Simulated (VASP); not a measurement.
Wanted: the native input for a VASP 6.6.1 run.

```
Task                   : single point
Functional             : PBE
Potentials or basis    : VASP PAW PBE potentials, release 64 (Ga_d, Sb)
Cutoff                 : 520 eV
k mesh                 : 6 × 6 × 4
Occupations            : gaussian, width 0.1 eV
Spin                   : no spin polarisation
Dipole correction      : no
Further INCAR settings : ALGO = Fast; EDIFF = 1e-07; NBANDS = 26
```

The structure of GaSb lies in POSCAR:

```
GaSb
1.0
    4.2526197586      0.0000000000      0.0000000000
   -2.1263098794      3.6828767436      0.0000000000
    0.0000000000      0.0000000000      6.9799207979
Ga Sb
2 2
Direct
    0.3333333333      0.6666666667      0.0000468389
    0.6666666667      0.3333333333      0.5000468389
    0.3333333333      0.6666666667      0.3749531611
    0.6666666667      0.3333333333      0.8749531611
```

Measurements of this composition are mostly on another form, of space group No. 216.

The cell isn't the ideal one: Al -> Ga, P -> Sb on all its sites, cell and atoms relaxed.

The input as run:

INCAR

```
PREC     = Accurate       # precision mode
ENCUT    = 520            # plane-wave cutoff, eV
EDIFF    = 1E-7           # SCF threshold, eV
ISMEAR   = 0              # smearing method
SIGMA    = 0.1            # smearing width, eV
LREAL    = False          # projectors in reciprocal space
LASPH    = True           # aspherical terms in the spheres
NELM     = 100            # most SCF steps
ALGO     = Fast           # electronic algorithm
ISIF     = 2              # what is computed and relaxed
LWAVE    = False          # write WAVECAR
LCHARG   = False          # write CHGCAR
GGA      = PE             # functional
NBANDS   = 26             # bands
```

KPOINTS

```
Automatic mesh
0
Gamma
  6 6 4
```

Potentials or basis: VASP PAW PBE potentials, release 64 (Ga_d, Sb).

Launch:

```sh
$ cat potpaw_PBE.64/Ga_d/POTCAR potpaw_PBE.64/Sb/POTCAR > POTCAR
$ mpirun -np 1 vasp_std > vasp.out
```

It gave:

```json
{
  "Pressure": "5.2 GPa",
  "Largest force": "0.033 eV/Å",
  "Band gap on the k mesh": "0.16 eV, direct"
}
```

Caveat: spin-orbit coupling is left out, which moves the levels of the heavy elements.

It took 32 s on 1 thread of Intel(R) Xeon(R) 6975P-C (Granite Rapids), with other jobs on the host, peak memory 0.24 GiB.
